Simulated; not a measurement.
From the elastic tensor of ScAl2 to moduli and sound speeds

Method: DFT PBEsol, scalar-relativistic, plane waves, PAW. Settings: 420 eV plane-wave cutoff, Γ-centred 8×8×8 mesh, Fermi-Dirac smearing of 0.15 eV. No spin polarisation.

The structure is cubic, space group Fd-3m (No. 227). Conventional cell: a = 7.529 Å, b = 7.529 Å, c = 7.529 Å, α = 90.00°, β = 90.00°, γ = 90.00°. Sc (site symmetry -43m) has 12 Al at 3.12 Å and 4 Sc at 3.26 Å as nearest neighbours. Around Al (site symmetry -3m) lie 6 Al at 2.66 Å.

In a metal, frequencies and elastic constants depend on the k mesh and the smearing, soft modes and shear constants most.

Relaxed-ion constants (GPa, on the Cartesian axes of the calculation):
C11 = 196.6, C12 = 39.4, C13 = 39.4, C22 = 196.6, C23 = 39.4, C33 = 196.6, C44 = 70.4, C55 = 70.4, C66 = 70.4 GPa; the others vanish.

Density 3.079 g/cm³; 6 atoms in 106.71 Å³.

The values that follow are for a polycrystal of randomly turned grains, by Hill's mean where one number stands.

With S = C⁻¹: B_V = (C11+C22+C33+2(C12+C13+C23))/9, G_V = (C11+C22+C33−C12−C13−C23+3(C44+C55+C66))/15, 1/B_R = S11+S22+S33+2(S12+S13+S23), 15/G_R = 4(S11+S22+S33−S12−S13−S23)+3(S44+S55+S66); Hill is their mean. Then v_l = √((B+4G/3)/ρ), v_t = √(G/ρ), v_m = [(2/v_t³+1/v_l³)/3]^(−1/3) and Θ = (ħ/k_B)·v_m·(6π²n/V)^(1/3) for n atoms in the volume V; E = 9BG/(3B+G), ν = (3B−2G)/(2(3B+G)) and A^U = 5G_V/G_R + B_V/B_R − 6.

| Quantity | Value |
| --- | --- |
| Bulk modulus, Voigt / Reuss / Hill | 91.8 / 91.8 / 91.8 GPa |
| Shear modulus, Voigt / Reuss / Hill | 73.7 / 73.5 / 73.6 GPa |
| Young's modulus | 174 GPa |
| Poisson ratio | 0.184 |
| Pugh ratio B/G | 1.25 (under 1.75, the rule of thumb for brittle) |
| Universal anisotropy index | 0.01 |
| Longitudinal and transverse sound speeds | 7854 and 4889 m/s |
| Debye temperature from the mean sound speed | 614 K |

Whether ScAl2 exists in this form wasn't checked.

Cost: 1 run of about 1.6 core-minutes, on Intel Xeon Platinum 8488C (Sapphire Rapids) (shared hosts).

ScAl2 resists shear unusually well for its modest bulk modulus: G reaches 73.6 GPa against a B of 91.8 GPa, well above the shear stiffness of either elemental metal. C12 (39.4 GPa) lies far below C44 (70.4 GPa), a negative Cauchy pressure that central forces and a simple electron gas don't account for. Together with the low Poisson ratio, this suggests directional bonding, probably from Sc d–Al p hybridisation and covalent character within the network of corner-sharing Al tetrahedra typical of a cubic Laves phase. The Al–Al contact of 2.66 Å is shorter than in fcc aluminium, but packing around the larger Sc atoms also favours this contraction, so the distance alone doesn't prove stronger bonds. The near isotropy shows that the two independent cubic shears are similarly stiff, not that the bonding is non-directional. The constants satisfy the cubic conditions for elastic stability, which covers homogeneous strains but not phonons at finite wavevector. Actual brittleness depends on dislocation mobility and cleavage, which the elastic moduli don't determine.
